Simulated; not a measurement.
Relativity in YTl

```
Y Tl
1.0
     3.77760    0.00000    0.00000
     0.00000    3.77760    0.00000
     0.00000    0.00000    3.77760
Y Tl
1 1
Cartesian
  1.8888 1.8888 1.8888
  0.0000 0.0000 0.0000
```

Atoms are numbered in the order listed.

The cell is the one relaxed in the Materials Project (mp-11575), not relaxed further here; entries there can be hypothetical.

One fixed cell is solved with r²SCAN by full-potential LAPW under different relativistic treatments. Pressure is positive in compression.

No spin–orbit coupling, which matters for the heavy atoms here.

Numerical set-up: a Γ-centred 11×11×11 k mesh, Fermi–Dirac smearing of 0.08 eV, basis error target 0.5 meV/atom, no spin polarisation.

| setting | P (GPa) |
| --- | --- |
| scalar-relativistic | 0.11 |
| non-relativistic | ? |
| scalar-relativistic, point nuclei | 0.11 |

(1) Give the missing entry: row "non-relativistic", column "P (GPa)".

Answers

(1) 4.60.

Run times: 3 timed runs behind this (inputs of 2 atoms) took 22 to 71 s of wall time each, on one thread (processor not recorded). The program was a development build.
